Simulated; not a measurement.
Relaxed (001) slab cut from Al3Ru2 (space group I4/mmm (No. 139)); the slab's formula is Al2Ru, its outer planes Al (top) and Al (bottom):

```yaml
crystal:
  lattice:
    - [3.10156, 0.00000, 0.00000]
    - [0.00000, 3.10156, 0.00000]
    - [0.00000, 0.00000, 22.17979]
  atoms:
    - { symbol: Al, position: [0.50000, 0.50000, 0.34288] }
    - { symbol: Ru, position: [0.00000, 0.00000, 0.40309] }
    - { symbol: Al, position: [0.50000, 0.50000, 0.46434] }
    - { symbol: Al, position: [0.00000, 0.00000, 0.53566] }
    - { symbol: Ru, position: [0.50000, 0.50000, 0.59691] }
    - { symbol: Al, position: [0.00000, 0.00000, 0.65712] }
```

Level of theory: DFT PBE, scalar-relativistic, plane waves, PAW. Cutoff 420 eV; k points 11×11×1 on the computed 6-atom cell (Γ-centred); Gaussian smearing, width 0.10 eV; no spin polarisation. The cell repeats along c with a dipole correction in the vacuum.

The potential is the smooth part; its values at the atoms depend on the PAW datasets.

(1) How does the plane-averaged electrostatic potential energy of an electron run along c, counted from the Fermi level?

## Answers

(1) z (Å), V (eV) and a bar:
```
     2.66       2.95 ##############################
     2.96       2.95 ##############################
     3.25       2.95 ##############################
     3.55       2.95 ##############################
     3.84       2.95 ##############################
     4.14       2.94 ##############################
     4.44       2.94 ##############################
     4.73       2.92 ##############################
     5.03       2.89 ##############################
     5.32       2.82 ##############################
     5.62       2.67 ##############################
     5.91       2.38 #############################
     6.21       1.78 ############################
     6.51       0.61 ###########################
     6.80      -1.70 ########################
     7.10      -4.14 ####################
     7.39      -4.96 ###################
     7.69      -5.48 ###################
     7.98      -6.76 #################
     8.28     -10.11 ############
     8.58     -15.34 #####
     8.87     -19.13
     9.17     -17.45 ##
     9.46     -12.07 ##########
     9.76      -7.62 ################
    10.05      -5.76 ##################
    10.35      -5.27 ###################
    10.65      -5.53 ##################
    10.94      -5.58 ##################
    11.24      -5.58 ##################
    11.53      -5.53 ##################
    11.83      -5.27 ###################
    12.12      -5.76 ##################
    12.42      -7.62 ################
    12.72     -12.07 ##########
    13.01     -17.45 ##
    13.31     -19.13
    13.60     -15.34 #####
    13.90     -10.11 ############
    14.20      -6.76 #################
    14.49      -5.48 ###################
    14.79      -4.96 ###################
    15.08      -4.14 ####################
    15.38      -1.70 ########################
    15.67       0.61 ###########################
    15.97       1.78 ############################
    16.27       2.38 #############################
    16.56       2.67 ##############################
    16.86       2.82 ##############################
    17.15       2.89 ##############################
    17.45       2.92 ##############################
    17.74       2.94 ##############################
    18.04       2.94 ##############################
    18.34       2.95 ##############################
    18.63       2.95 ##############################
    18.93       2.95 ##############################
    19.22       2.95 ##############################
    19.52       2.95 ##############################
```

The vacuum level lies 2.95 eV above the Fermi level.

Cost: 1 run of about 0.89 core-minutes, on Arm Neoverse V2 (shared hosts).